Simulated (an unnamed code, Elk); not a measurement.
**I: computed DOS**

Space group I4/mmm (No. 139). a = 3.235 Å, b = 3.235 Å, c = 8.530 Å, α = 90.00°, β = 90.00°, γ = 90.00°
| atom | site | symmetry | x | y | z |
| --- | --- | --- | --- | --- | --- |
| I | 2a | 4/mmm | 0.0000 | 0.0000 | 0.0000 |

The runs use the primitive cell with vectors (-1.617, 1.617, 4.265), (1.617, -1.617, 4.265), (1.617, 1.617, -4.265) Å, to which the k mesh refers.

The structure is tetragonal, space group I4/mmm (No. 139). The conventional cell has a = 3.235 Å, b = 3.235 Å, c = 8.530 Å, α = 90.00°, β = 90.00°, γ = 90.00°. I (site symmetry 4/mmm) has 4 I at 3.23 Å as nearest neighbours.

Structure from Materials Project entry mp-601148 (possibly hypothetical), not relaxed further.

No spin–orbit coupling, which matters for the heavy atoms here.

Theory: DFT, PBE, all-electron APW+lo, Dirac cores, scalar-relativistic bands in Elk 11.2.3 with local patches.

Sampling and basis: a Γ-centred 14×14×14 k mesh, Fermi–Dirac smearing of 0.0272 eV, R·Kmax = 8 on the mean sphere radius, lmax = 10, no spin polarisation; the unnamed code's LAPW agrees with Elk's plain run of this crystal in finding no gap (where the two part, Elk's levels and gaps are left out).

States per eV and cell, averaged over 0.4 eV, from -5.5 to 3.9 eV, with energies (bin centres) from the Fermi level; empty bins are left out. The partial columns, the largest 3 alone, are parts inside the muffin-tin spheres by angular momentum, or the part between the spheres (interstitial), summed over atoms of an element.

| E (eV) | total | I p | interstitial | I s |
| --- | --- | --- | --- | --- |
| -5.4 | 0.01 | 0.01 | 0.00 | 0.00 |
| -5.0 | 0.34 | 0.19 | 0.15 | 0.00 |
| -4.7 | 0.69 | 0.39 | 0.29 | 0.00 |
| -4.3 | 0.86 | 0.50 | 0.35 | 0.01 |
| -3.9 | 0.97 | 0.57 | 0.38 | 0.01 |
| -3.5 | 0.92 | 0.53 | 0.37 | 0.01 |
| -3.1 | 0.99 | 0.56 | 0.40 | 0.02 |
| -2.7 | 0.90 | 0.52 | 0.35 | 0.01 |
| -2.3 | 1.21 | 0.72 | 0.46 | 0.01 |
| -2.0 | 1.62 | 1.00 | 0.60 | 0.01 |
| -1.6 | 1.49 | 0.94 | 0.52 | 0.01 |
| -1.2 | 1.19 | 0.78 | 0.38 | 0.01 |
| -0.8 | 1.03 | 0.69 | 0.31 | 0.01 |
| -0.4 | 0.58 | 0.40 | 0.16 | 0.01 |
| 0.0 | 0.55 | 0.39 | 0.14 | 0.01 |
| 0.4 | 0.70 | 0.51 | 0.17 | 0.01 |
| 0.7 | 0.74 | 0.56 | 0.16 | 0.01 |
| 1.1 | 0.51 | 0.40 | 0.10 | 0.00 |
| 1.5 | 0.23 | 0.19 | 0.04 | 0.00 |
| 1.9 | 0.01 | 0.01 | 0.00 | 0.00 |
| 3.8 | 0.01 | 0.00 | 0.01 | 0.00 |

Q: Which of the resolved shells contributes most within 0.3 eV of the Fermi level?

A: I p, with 71 % of all states there; I s follows with 2 %.

Wall times: unnamed code, 36 s on one thread of Arm Neoverse V2. Some hosts were shared with other jobs. The unnamed code was a development build.
